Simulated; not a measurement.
Runs of the program on FeO (Wuestite). The structure is cubic, space group Fm-3m (No. 225). Conventional cell: a = 4.311 Å, b = 4.311 Å, c = 4.311 Å, α = 90.00°, β = 90.00°, γ = 90.00°. Fe (site symmetry m-3m) has 6 O at 2.16 Å as nearest neighbours. O (site symmetry m-3m) has 6 Fe at 2.16 Å as nearest neighbours.

```csv
spin,fixed moment (μB),pressure (GPa),moment (μB)
"collinear, ferromagnetic start",0.8,-22.9,0.80
"collinear, ferromagnetic start",6.0,55.3,6.00
"collinear, ferromagnetic start",4.5,(b),4.50
"collinear, ferromagnetic start",1.5,(a),1.50
"collinear, ferromagnetic start",2.2,-17.5,2.20
"collinear, ferromagnetic start",3.8,-2.7,3.80
"collinear, program default start",0.0,-25.8,0.00
"collinear, ferromagnetic start",3.0,-11.0,3.00
```

Alike in all rows: task single point; level PBE; potentials or basis built-in PAW; cell as given; k mesh 9 × 9 × 9; cutoff (eV) 420; smearing fermi-dirac 0.05 eV.

Estimate the missing entries.

(a) -21.7; (b) 11.3.

Caveats: the total moment is fixed, so each spin has its own Fermi level; the thresholds are loose for stress; a cell with one magnetic atom can't hold antiferromagnetic order, which such compounds often take (some runs); the pressure on the cell as given is tens of GPa (some runs).

Timing: 8 timed runs behind this (PBE single point; inputs of 2 atoms) needed 0.63 to 1.4 s of wall time each (median 1.2 s), on 2 threads of Arm Neoverse V2. Launch command: `dft run input.yaml --threads 2 --pin off --max-ram 5632MiB --backend cpu --events-out ev --progress --plain --runs-dir out`. The hosts were shared, so the times are rough. The program was a development build.
